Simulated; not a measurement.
# SnO: a faulty run and its cure

Intended: SnO, PBE, plane waves and PAW. The input:

```yaml
crystal:
  lattice:
    - [2.736912, -2.737796, 0.0]
    - [2.736912, 2.737796, 0.0]
    - [0.0, 0.0, 10.22196]
  atoms:
    - { symbol: Sn, position: [0.736547, 0.263453, 0.863858] }
    - { symbol: Sn, position: [0.263453, 0.736547, 0.136142] }
    - { symbol: Sn, position: [0.763453, 0.236547, 0.363858] }
    - { symbol: Sn, position: [0.236547, 0.763453, 0.636142] }
    - { symbol: O, position: [0.261944, 0.238056, 0.25] }
    - { symbol: O, position: [0.738056, 0.761944, 0.75] }
    - { symbol: O, position: [0.238056, 0.261944, 0.75] }
    - { symbol: O, position: [0.761944, 0.738056, 0.25] }
basis:
  ecutwfc: 420
kpoints:
  mp_grid: { grid: [10, 10, 4] }
hamiltonian:
  xc: pbe
scf:
  occupations: { method: fermi_dirac, width: 0.3 }
output:
  forces: true
  stress: true
  eigenvalues: true
```

Command:

```bash
dft run input.yaml --threads 2 --pin off --max-ram 5120MiB --backend cpu --events-out ev --progress --plain --runs-dir out
```

From the log (HF is the Harris–Foulkes energy, dr2 the density residual in eV):

```text
band count auto-derived: 53 (N_el = 80.0; filled up to band 40; 48 by the electrons, moments and atoms)
Pseudopotential: Sn, paw, valence charge 14, recommended cutoff 420 eV (normal)
Pseudopotential: O, paw, valence charge 6, recommended cutoff 420 eV (normal)
Crystal: 8 atoms, lattice volume = 153.188 Å³
Basis set: ecut = 420 eV, 3027 PW (Γ), exchange–correlation on 54×54×144 points (8 copies of the dense FFT grid, shifted against one another)
Bands: 53, of which v1, the nominal top of the filled ones, is band 40 counted from 1 (39 counted from 0)
Symmetry: 8 space group operations
Space group: Cmce (ITA 64), of the structure as read, at distance tolerance 5.4e-5 Å
k-points: 93 of 400
Initial density: superposition of atomic densities, corrected by the library's trained network
SCF iter   1: HF=-26366.838504 eV  Δρ=1.43e-3  dr2=2.19e-3
SCF iter   2: HF=-26366.841003 eV  Δρ=3.98e-4  dr2=2.33e-4
SCF iter   3: HF=-26366.840974 eV  Δρ=2.47e-4  dr2=1.13e-4
SCF iter   4: HF=-26366.840933 eV  Δρ=9.06e-5  dr2=1.45e-5
SCF iter   5: HF=-26366.840839 eV  Δρ=2.73e-5  dr2=1.26e-6
SCF iter   6: F=-26366.840839 eV  HF=-26366.840839 eV  Δρ=7.53e-6  dr2=9.49e-8
SCF 1 converged in 6 iterations: F = -26366.840839 eV  dr2 = 9.49e-8
SCF converged after 6 iterations
Free energy (F): -26366.840839 eV
E sigma→0 (E₀):  -26366.768240 eV
Entropy (-TS):   -0.145198 eV (-18.150 meV/atom)
Fermi energy:    9.012055 eV
--- Forces (eV/Å), atoms counted from 1 ---
  atom   1  Sn     0.00000000    -0.04825276    -0.03694077
  atom   2  Sn     0.00000000     0.04825276     0.03694077
  atom   3  Sn     0.00000000     0.04825276    -0.03694077
  atom   4  Sn     0.00000000    -0.04825276     0.03694077
  atom   5  O      0.00000000    -0.00158515    -0.00000000
  atom   6  O      0.00000000     0.00158515    -0.00000000
  atom   7  O      0.00000000     0.00158515     0.00000000
  atom   8  O      0.00000000    -0.00158515     0.00000000
--- Stress (GPa, compression-positive) ---
       -0.470396       0.000000       0.000000
        0.000000      -0.469905       0.000000
        0.000000       0.000000      -0.519527
  P = ⅓ Tr σ = -0.4866 GPa (-4.866 kbar)
```

Task: What is the cause?
A. A charge on a gapped cell under fixed occupations
B. Lattice vectors converted from bohr twice
C. Spin-orbit coupling without non-collinear spin
D. An atom listed twice
E. A smearing wider than the gap allows

Result: E. The width is not small against the gap, so it moves electrons across it. The cure is a narrow smearing or fixed occupations.

Fix:

```diff
 scf:
-  occupations: { method: fermi_dirac, width: 0.3 }
+  occupations: { method: gaussian, width: 0.02 }
```

With the mended input the run converges and gives a gap on the mesh of 0.53 eV, a pressure of -0.39 GPa. The faulty run's energy lay 4.24 meV per atom higher.

The mended run took 72 s on 2 threads of Intel(R) Xeon(R) Processor @ 2.50GHz (Skylake/Cascade Lake) (shared host), peak memory 0.73 GiB.

This form isn't the usual stable structure of the compound.